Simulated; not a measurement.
## BaRuO3 under changes of volume

One of the cells (13.421 Å³/atom); the others are scaled copies at fixed shape and fractional positions:

```
Ba Ru O
1.0
     4.06367    0.00000    0.00000
     0.00000    4.06367    0.00000
     0.00000    0.00000    4.06367
Ba Ru O
1 1 3
Direct
  0.00000 0.00000 0.00000
  0.50000 0.50000 0.50000
  0.00000 0.50000 0.50000
  0.50000 0.00000 0.50000
  0.50000 0.50000 0.00000
```

The cell is a database's computed one.

- Program: an electronic-structure code
- Functional: PBEsol
- Potentials or basis: built-in PAW
- Cutoff: 420 eV (not typed: the program's choice for these potentials)
- k mesh: 7 × 7 × 7
- Occupations: fermi-dirac, width 0.05 eV
- Spin: no spin polarisation

```csv
volume (Å³/atom),energy over the lowest point (meV/atom),pressure (GPa)
12.616,0.00,-1.3
12.884,5.28,-4.9
13.153,16.24,-8.1
13.421,32.39,-11.0
13.689,53.05,-13.5
13.958,77.64,-15.7
14.226,?,?
```

Problem. What does the run at 14.226 Å³/atom give?

Solution. Energy over the lowest point 105.74 meV/atom; pressure -17.6 GPa.

Worked out: A Birch-Murnaghan fit of order 3 (a polynomial in V^(-2/3)) to the other rows has its minimum at 12.53 Å³/atom, just outside them, with B0 = V·E''(V) = 191 GPa and B' = 4.9. It gives 105.68 meV/atom at 14.226 Å³/atom, against the run's 105.74, and -dE/dV = -17.7 GPa, against -17.6.

Energies are extrapolated to zero smearing.

Caveats: the PAW data sets come from PBE, with cores solved anew for the run's functional, which leaves a small shift of forces and pressure.

Run times: 7 timed runs behind this (PBEsol single point; inputs of 5 atoms) took 1.5 to 2 s of wall time each (median 1.5 s), on 2 threads of Arm Neoverse V2. Launch command: `dft run input.yaml --threads 2 --pin off --max-ram 5632MiB --backend cpu --events-out ev --progress --plain --runs-dir out`. The hosts were shared, so the times are rough. The program was a development build.
